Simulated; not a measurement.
Computed with DFT PBE, scalar-relativistic, plane waves, PAW. Settings: cutoff 420 eV, Γ-centred meshes spaced at most about 0.3 Å⁻¹, and about 0.25 Å⁻¹ or finer for metals (2π included), Gaussian smearing. No spin polarisation in the final relaxations.

Temperature and zero-point effects are left out.

Compare these two cells of InGaTe₂, each relaxed at this level.

A.

```xyz
4
Lattice="5.4591 0.0000 0.0000 -2.7295 4.7277 0.0000 0.0000 0.0000 5.4449" Properties=species:S:1:pos:R:3 pbc="T T T"
In    0.0000    0.0000    0.0000
Ga    0.0000    0.0000    2.7224
Te    0.0000    3.1518    2.7224
Te    2.7295    1.5759    2.7224
```

B.

```xyz
4
Lattice="3.1030 0.0000 0.0000 0.0000 3.1030 0.0000 0.0000 0.0000 12.6072" Properties=species:S:1:pos:R:3 pbc="T T T"
In    0.0000    0.0000    6.3036
Ga    0.0000    0.0000    0.0000
Te    0.0000    0.0000    3.0754
Te    0.0000    0.0000    9.5318
```

Question: Which would you expect to be lower, and how large is the difference?

Answer: B is lower, by 147 meV/atom. A has space group P6/mmm (No. 191), 35.1 Å³/atom and no gap on its mesh; B has space group P4/mmm (No. 123), 30.3 Å³/atom and no gap. Counting Te atoms around Ga and In (those within 1.25 times the shortest such distance or 1.15 times the sum of covalent radii, 1.27 where that leaves under three; the shortest distance is added where it exceeds 1.18 times the sum of covalent radii), A has In 12 from 4.2 Å, Ga 6 from 3.2 Å and B has In 2, Ga 2 from 3.1 Å. The denser one is the lower, and pressure would at first widen the difference. Even the lower one lies +0.06 eV/atom against the reference forms of the elements (uncorrected), so neither is stable at this level. In A, In is surrounded by 2 Ga at 2.72 Å; around Ga lie 2 In at 2.72 Å and 6 Te at 3.15 Å; Te has 3 Te at 3.15 Å and 3 Ga at 3.15 Å. In B, In has 4 In at 3.10 Å and 2 Te at 3.23 Å; around Ga lie 2 Te at 3.08 Å and 4 Ga at 3.10 Å; Te has 1 Ga at 3.08 Å, 4 Te at 3.10 Å and 1 In at 3.23 Å. Both come from invented guesses. A third cell relaxed alike, in I4/mcm (a Materials Project cell), lies 0.36 eV/atom below the lower of the two.

Spin–orbit coupling, which can matter for Te, is left out. Cells relaxed within their symmetry can be saddle points.

Timing: 3 of the runs behind this (PBE cell relaxation; inputs of 4 to 8 atoms) took 63 s to 1.7 min of wall time each, on one thread of Intel Xeon 6975P-C (Granite Rapids). Launch command: `dft run input.yaml --threads 1 --pin off --max-ram 2560MiB --backend cpu --events-out ev --progress --plain --runs-dir out`. The hosts were shared, so the times are rough. The program was a development build.
